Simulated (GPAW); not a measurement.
Runs of GPAW 26.7.0 on InAs. The structure is cubic, space group F-43m (No. 216). The conventional cell has a = 6.036 Å, b = 6.036 Å, c = 6.036 Å, α = 90.00°, β = 90.00°, γ = 90.00°. In (site symmetry -43m) has 4 As at 2.61 Å as nearest neighbours. As (site symmetry -43m) has 4 In at 2.61 Å as nearest neighbours. 

| task | level | potentials or basis | cell | k mesh | cutoff (eV) | maxiter | optimizer | fmax | max steps | convergence | mesh quality | gap on the mesh (eV) | pressure (GPa) | relaxed volume (Å³/atom) |
| --- | --- | --- | --- | --- | --- | --- | --- | --- | --- | --- | --- | --- | --- | --- |
| relaxation of cell and atoms | revPBE+D3(BJ) | the program's PAW data sets (release 1.2.1) made for this functional, pw | relaxed | 8 × 8 × 8 | 600 | 150 | FIRE | 0.02 eV/Å | 60 | density=1e-05 forces=0.0001 | not flagged | none | -0.1 | 28.14 |
| relaxation of cell and atoms | PBEsol+D4 | PAW data sets generated in the run's folder for this functional, pw | relaxed | 8 × 8 × 8 | 600 | 150 | FIRE | 0.02 eV/Å | 100 | density=1e-05 forces=0.0001 | not flagged | none | 0.1 | (a) |
| relaxation of cell and atoms | BLYP+D4 | PAW data sets generated in the run's folder for this functional, pw | relaxed to 1 GPa | 8 × 8 × 8 | 600 | 150 | BFGS | 0.01 eV/Å | 60 | density=1e-05 forces=0.0001 | not flagged | none | 1.0 | - |
| relaxation of cell and atoms | BLYP+D3(BJ) | PAW data sets generated in the run's folder for this functional, pw | relaxed | 8 × 8 × 8 | 600 | 150 | BFGS | 0.01 eV/Å | 100 | density=1e-05 forces=0.0001 | not flagged | none | 0.0 | 28.54 |
| relaxation of cell and atoms | PBEsol+D3(BJ) | PAW data sets generated in the run's folder for this functional, pw | relaxed | 8 × 8 × 8 | 600 | 150 | BFGS | 0.02 eV/Å | 60 | density=1e-05 forces=0.0001 | not flagged | none | 0.0 | (c) |
| relaxation of cell and atoms | revPBE+D4 | the program's PAW data sets (release 1.2.1) made for this functional, pw | relaxed to -2 GPa | 8 × 8 × 8 | 600 | 150 | FIRE | 0.05 eV/Å | 60 | density=1e-05 forces=0.0001 | not flagged | none | -2.2 | - |
| single point | PBE0 | GPAW PAW data sets (gpaw-data 1.2.1), pw | as given | 3 × 3 × 3 | 450 | 60 | - | - | - | - | coarse | 1.36 | - | - |
| relaxation of cell and atoms | RPBE+D3(BJ) | the program's PAW data sets (release 1.2.1) made for this functional, pw | relaxed | 8 × 8 × 8 | 600 | 150 | FIRE | 0.05 eV/Å | 100 | density=1e-05 forces=0.0001 | not flagged | 0.34 | 0.2 | (b) |
| relaxation of cell and atoms | RPBE+D4 | the program's PAW data sets (release 1.2.1) made for this functional, pw | relaxed | 8 × 8 × 8 | 600 | 150 | BFGS | 0.05 eV/Å | 40 | density=1e-05 forces=0.0001 | not flagged | none | 0.0 | 28.28 |

Alike in all rows: no spin polarisation; smearing fermi-dirac 0.05 eV.

**Question.** Fill in the values left out.

**Answer.** (a) 27.53; (b) 25.55; (c) 27.25.

Caveats: some runs use coarse meshes; the real-space grid changes only in steps as the cell moves (some runs); pairwise dispersion overbinds metals, which lowers pressure and volume (some runs); this crystal is a semiconductor, whose small gap the functional closes, so the metal is an error of the method (some runs); spin-orbit coupling is left out, which moves the levels of the heavy elements (some runs); exact exchange converges slowly with the k mesh, and this mesh is small (some runs); the PAW data sets were made with another functional, which shifts forces and pressure a little (some runs).

A k mesh can miss the band edges, and the runs leave out spin-orbit coupling on As, In.

A gap of «none» marks a metal or a gap under the smearing width.

Runs at the PBE level aren't shown here.

Timing: 9 timed runs behind this (inputs of 2 atoms) needed 45 s to 12 min of wall time each (median 1.8 min), on one thread of Arm Neoverse V1. Of these: PBEsol+D3(BJ) cell relaxation, 45 s; PBEsol+D4 cell relaxation, 80 s; RPBE+D4 cell relaxation, 87 s; revPBE+D3(BJ) cell relaxation, 2.3 min; RPBE+D3(BJ) cell relaxation, 2.5 min; PBE0 single point, 12 min. The times give a sense of scale, and aren't a controlled comparison. The hosts were shared with other jobs, which can slow a run.
